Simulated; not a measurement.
**Strain response of ZnNi**

Level of theory: DFT PBEsol, scalar-relativistic, plane waves, PAW. Settings: 420 eV cutoff, 20×20×16 k-mesh, Gaussian smearing of 0.10 eV, no spin polarisation.

Starting point, cell and atoms relaxed:

```yaml
crystal:
  lattice:
    - [2.66851, 0.00000, 0.00000]
    - [0.00000, 2.66851, 0.00000]
    - [0.00000, 0.00000, 3.22078]
  atoms:
    - { symbol: Zn, position: [0.50000, 0.50000, 0.50000] }
    - { symbol: Ni, position: [0.00000, 0.00000, 0.00000] }
```

Deformation: uniaxial strain along c, with the lengths of a and b and the atoms relaxed and the angles held, all within the symmetry that the strain leaves. Energies are extrapolated to zero smearing.

| strain (%) | ΔE (meV/atom) | a (Å) | b (Å) | c (Å) |
| --- | --- | --- | --- | --- |
| -3.0 | 2.2 | 2.705 | 2.705 | 3.124 |
| -2.0 | 1.0 | 2.692 | 2.692 | 3.156 |
| -1.0 | 0.2 | 2.680 | 2.680 | 3.189 |
| +0.0 | 0.0 | 2.669 | 2.669 | 3.221 |
| +1.0 | 0.3 | 2.657 | 2.657 | 3.253 |
| +2.0 | 1.0 | 2.646 | 2.646 | 3.285 |
| +3.0 | 2.2 | 2.635 | 2.635 | 3.317 |

Problem. What stiffness (1/V) d²E/dε² at zero strain does a cubic fit over all points give?

Solution. A cubic fit gives (1/V) d²E/dε² = 69 GPa at zero strain (Young's modulus along this axis, angles held).

Problem. How does the free axis a answer a small strain?

Solution. Between the innermost points its strain is -0.43 times the applied one.

Wall time of the runs with 2 atoms in the input, where recorded: PBEsol single point, 11 s on one thread of Arm Neoverse V2; PBEsol cell relaxation (6 runs), 71 to 96 s each on one thread of Arm Neoverse V1. Launch command: `dft run input.yaml --threads 1 --pin off --max-ram 2560MiB --backend cpu --events-out ev --progress --plain --runs-dir out`. This isn't a like-for-like benchmark. The hosts were shared, so the times are rough. The program was a development build.
